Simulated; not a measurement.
Sensitivity of the gradients in Na2Al2B2O7 to the input

Cell: a Materials Project structure (computed, not necessarily an observed phase), atoms as given.

```
Na Al B O
1.0
     4.87257    0.00000    0.00000
    -2.43629    4.21977    0.00000
     0.00000    0.00000   15.59451
Na Al B O
4 4 4 14
Direct
  0.00000 0.00000 0.25000
  0.00000 0.00000 0.50000
  0.00000 0.00000 0.00000
  0.00000 0.00000 0.75000
  0.33333 0.66667 0.63880
  0.66667 0.33333 0.13880
  0.33333 0.66667 0.86120
  0.66667 0.33333 0.36120
  0.66667 0.33333 0.89588
  0.33333 0.66667 0.39588
  0.33333 0.66667 0.10412
  0.66667 0.33333 0.60412
  0.96070 0.60559 0.89593
  0.39442 0.03930 0.60407
  0.96070 0.35512 0.60407
  0.35512 0.39442 0.39593
  0.03930 0.64488 0.39593
  0.64488 0.03930 0.89593
  0.60559 0.64488 0.10407
  0.03930 0.39442 0.10407
  0.35512 0.96070 0.10407
  0.64488 0.60559 0.60407
  0.39442 0.35512 0.89593
  0.60559 0.96070 0.39593
  0.66667 0.33333 0.25000
  0.33333 0.66667 0.75000
```

Atom numbers follow the list; atoms alike are taken as one site, whose name carries the number of the first.

Reference run. The numbers come from a DFT calculation (PBE, plane waves and PAW, scalar-relativistic, 420 eV cutoff, Γ-centred 6×6×2 k-points, Fermi–Dirac smearing 0.02 eV).

(1) The input is changed as follows: `scf.convergence.dr2_threshold`: not typed → 1e-16; `scf.max_iter`: not typed → 60. What happens to V_zz (10²¹ V/m²) and η?

## Answers

(1) 

| site | atom | V_zz reference | η reference | V_zz changed | η changed |
| --- | --- | --- | --- | --- | --- |
| Na1 | 1 | -0.095 | 0.00 | -0.095 | 0.00 |
| Na2 | 2 | -0.95 | 0.00 | -0.95 | 0.00 |
| Al | 5 | -0.36 | 0.00 | -0.36 | 0.00 |
| B | 9 | 2.50 | 0.00 | 2.50 | 0.00 |
| O13 | 13 | 6.78 | 0.68 | 6.78 | 0.68 |
| O25 | 25 | 3.53 | 0.00 | 3.53 | 0.00 |

All printed values agree. SCF iterations: 8 and 16. The changed input holds an SCF threshold far outside the usual range, which doesn't reach the result here.

Run times: of two timed runs behind this (inputs of 26 atoms), the shorter took 59 s of wall time and the longer 69 s, on one thread of Arm Neoverse V1. Launch command: `dft run input.yaml --threads 1 --pin off --max-ram 2560MiB --backend cpu --events-out ev --progress --plain --runs-dir out`. The hosts were shared, and the program was a development build.
